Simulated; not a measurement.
# Strain response of Ta₂C

Method: DFT PBE, scalar-relativistic, plane waves, PAW. (420 eV cutoff, 15×15×8 k-mesh, Gaussian smearing of 0.10 eV, no spin polarisation)

The relaxed crystal:

```xyz
3
Lattice="3.1216 0.0000 0.0000 -1.5608 2.7034 0.0000 0.0000 0.0000 4.9616" Properties=species:S:1:pos:R:3 pbc="T T T"
Ta    0.0000    1.8023    1.2547
Ta    1.5608    0.9011    3.7069
C     0.0000    0.0000    0.0000
```

Deformation: all cell vectors scaled alike, the atoms relaxed, all within the symmetry that the strain leaves. Energies are extrapolated to zero smearing. Stress is positive in compression, on the Cartesian axes of the cell above.

Spin–orbit coupling is left out, which can shift energies with elements as heavy as these.

Strains computed: -3.0, -2.0, -1.0, +1.0, +2.0, +3.0 %.

(1) At which strain does the energy stand 37.7 meV/atom over the relaxed crystal with σxx = -13.38, σyy = -13.38, σzz = -13.39 GPa?

Results:

(1) +2.0 %.

Wall times with 3 atoms in the input, where recorded: PBE single point, 5.8 s; PBE relaxation (6 runs), 6.9 to 8.2 s each. They ran on one thread (processor not recorded). Each time covers all that its run computed. The program was a development build.
